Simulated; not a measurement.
## How far is PAW off for Ti$_{2}$O?

```xyz
3
Lattice="2.9194 0.0000 0.0000 -1.4597 2.5283 0.0000 0.0000 0.0000 4.8073" Properties=species:S:1:pos:R:3 pbc="T T T"
Ti    1.4597    0.8428    1.3400
Ti    0.0000    1.6855    3.4673
O     0.0000    0.0000    0.0000
```

Atoms are numbered in the order listed.

The geometry is COD entry 1532773, unchecked; take it as a test cell. The listed cell was then made from it by scaling, straining or moving an atom.

Methods: DFT, PBEsol, PAW with the program's default frozen-core files, scalar-relativistic; DFT, PBEsol, all-electron PAW with datasets made for the crystal, scalar-relativistic; DFT, PBEsol, all-electron LAPW, scalar-relativistic.

For PAW: a Γ-centred 13×13×7 k mesh, Fermi–Dirac smearing of 0.05 eV, cutoff 420 eV, no spin polarisation; the PAW files were made with PBE, and the program remakes their frozen cores for this functional. The crystal-made all-electron datasets (AE datasets) take a cutoff of 380 eV at this cell. LAPW targets a basis error of 1 meV/atom. The runs share mesh, smearing and spin set-up. Plane-wave (PAW) pressures include the program's estimate of the Pulay term.

Stress and pressure are positive in compression.

| quantity | PAW | AE datasets | LAPW |
| --- | --- | --- | --- |
| pressure (GPa) | 0.13 | 0.13 | 0.13 |
| stress xx (GPa) | 0.53 | 0.54 | 0.55 |
| stress zz (GPa) | -0.68 | -0.69 | -0.70 |
| force on Ti1, z (eV/Å) | -1.156 | -1.158 | -1.158 |

PAW's pressure differs from the LAPW value by about 0.01 GPa or less. Datasets made for the crystal and LAPW share parts of one code, so their agreement isn't an independent check.

Run times: 3 timed runs behind this (inputs of 3 atoms) needed 3.8 to 31 s of wall time each, on one thread of Intel Xeon Platinum 8488C (Sapphire Rapids). Launch command: `dft run input.yaml --threads 1 --pin off --max-ram 4096MiB --backend cpu --events-out ev --progress --plain --runs-dir out`. The hosts were shared with other jobs. The program was a development build.
